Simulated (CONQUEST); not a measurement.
Crystal: YSi2Ir2.

```xyz
10
Lattice="4.0720 0.0000 0.0000 0.0000 4.0720 0.0000 0.0000 0.0000 9.7200" Properties=species:S:1:pos:R:3 pbc="T T T"
Ir    2.0360    0.0000    6.0847
Ir    0.0000    2.0360    3.6353
Ir    2.0360    2.0360    0.0000
Ir    0.0000    0.0000    0.0000
Y     2.0360    0.0000    2.4494
Y     0.0000    2.0360    7.2706
Si    2.0360    0.0000    8.4272
Si    0.0000    2.0360    1.2928
Si    2.0360    2.0360    4.8600
Si    0.0000    0.0000    4.8600
```

| Item | Value |
| --- | --- |
| Program | CONQUEST 1.3 |
| Task | single point |
| Functional | PBE |
| Potentials or basis | PseudoDojo NC PBE, DZP, grid cutoff 120 Ha |
| k mesh | 7 × 7 × 3 |
| Occupations | fermi-dirac, width 0.05 eV |
| Spin | no spin polarisation |

On this cell: pressure 11.9 GPa; largest force 0.726 eV/Å; band gap on the k mesh none (metal or under the smearing width).

The same run follows on a disturbed copy (atoms moved at random, drawn with an rms of 0.05 Å):

```xyz
10
Lattice="4.0720 0.0000 0.0000 0.0000 4.0720 0.0000 0.0000 0.0000 9.7200" Properties=species:S:1:pos:R:3 pbc="T T T"
Ir    2.0931    0.0179    6.0708
Ir    0.0549    2.0563    3.6139
Ir    2.0573    2.0601    0.0462
Ir    4.0667    4.0563    9.7171
Y     2.0072    4.0362    2.4751
Y     0.0533    2.0322    7.2654
Si    2.0570    0.0091    8.4696
Si    0.0122    2.0854    1.3348
Si    2.0387    2.0177    4.7991
Si    4.0663    4.0652    4.8009
```

Question: What does the disturbed cell give?

Answer: The energy (extrapolated to zero smearing) moves by +17.8 meV/atom; pressure 12.5 GPa; largest force 1.194 eV/Å; band gap on the k mesh none (metal or under the smearing width).

Forces on the atoms (eV/Å):
```
Ir  -0.632 -0.415  0.924
Ir  -0.848 -0.477 -0.276
Ir  -0.307 -0.608 -0.315
Ir   0.526  0.957  0.263
Y    0.410  0.482 -0.094
Y   -0.110  0.079 -0.076
Si  -0.225  0.098 -0.826
Si  -0.008 -0.764 -0.565
Si   0.692  0.298  0.527
Si   0.505  0.338  0.435
```

Stress tensor (GPa, compression positive):
```
13.19  0.05  0.37
 0.05 12.69 -0.84
 0.37 -0.84 11.65
```

Caveats: the basis of atomic orbitals isn't converged, which shifts pressures, moduli and gaps.

Of two timed runs behind this (PBE single point), the shorter needed 4.1 min of wall time and the longer 4.7 min, on one thread of Intel Xeon Platinum 8581C (Emerald Rapids). Launch command: `OMP_NUM_THREADS=1 Conquest`. The hosts were shared with other jobs.
